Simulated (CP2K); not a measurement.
# MnSe under changes of volume

One of the cells (24.642 Å³/atom); the others are scaled copies at fixed shape and fractional positions:

```
Se Mn
1.0
     4.11536    0.00000    0.00000
     2.05768    3.56401    0.00000
     2.05768    1.18800    3.36018
Se Mn
1 1
Direct
  0.75000 0.75000 0.75000
  0.00000 0.00000 0.00000
```

* Program: CP2K 2026.2
* Functional: PBE
* Potentials or basis: POTENTIAL_UZH Se GTH-PBE-q6, Mn GTH-PBE-q15; TZVP-MOLOPT-PBE-GTH basis
* Density cutoff: 6123 eV
* k mesh: 8 × 8 × 8
* Occupations: fermi-dirac, width 0.05 eV
* Spin: collinear spin, ferromagnetic start
* Starting moments: [0.0, 4.0] μB

```csv
volume (Å³/atom),energy over the lowest point (meV/atom),pressure (GPa),moment (μB per cell)
23.164,?,?,?
23.656,59.47,6.7,4.88
24.149,40.81,5.4,4.91
24.642,25.54,4.3,4.95
25.135,13.49,3.2,4.97
25.628,5.02,2.1,4.99
26.121,0.00,1.0,4.99
```

Q: What does the run at 23.164 Å³/atom give?

A: Energy over the lowest point 82.67 meV/atom; pressure 8.2 GPa; moment 4.84 μB per cell.

Worked out: A Birch-Murnaghan fit of order 3 (a polynomial in V^(-2/3)) to the other rows has its minimum at 26.58 Å³/atom, just outside them, with B0 = V·E''(V) = 61 GPa (rough, since the energies scatter). It gives 81.11 meV/atom at 23.164 Å³/atom, against the run's 82.67, and -dE/dV = 7.5 GPa, against 8.2. A parabola through the other rows of the moment, of slope 0.105 μB per Å³/atom there, extrapolates to 4.83 μB, against the run's 4.84.

Energies are extrapolated to zero smearing.

Caveats: the basis of atomic orbitals isn't converged, which shifts pressures, moduli and gaps; a cell with one magnetic atom can't hold antiferromagnetic order, which such compounds often take.

Timing: 7 timed runs behind this (PBE single point; inputs of 2 atoms) needed 94 s to 3.6 min of wall time each (median 1.8 min), on one thread of Intel Xeon Platinum 8488C (Sapphire Rapids). Launch command: `OMP_NUM_THREADS=1 cp2k.psmp -i mnse_eos.inp -o mnse_eos.out`. The hosts were shared, so the times are rough.
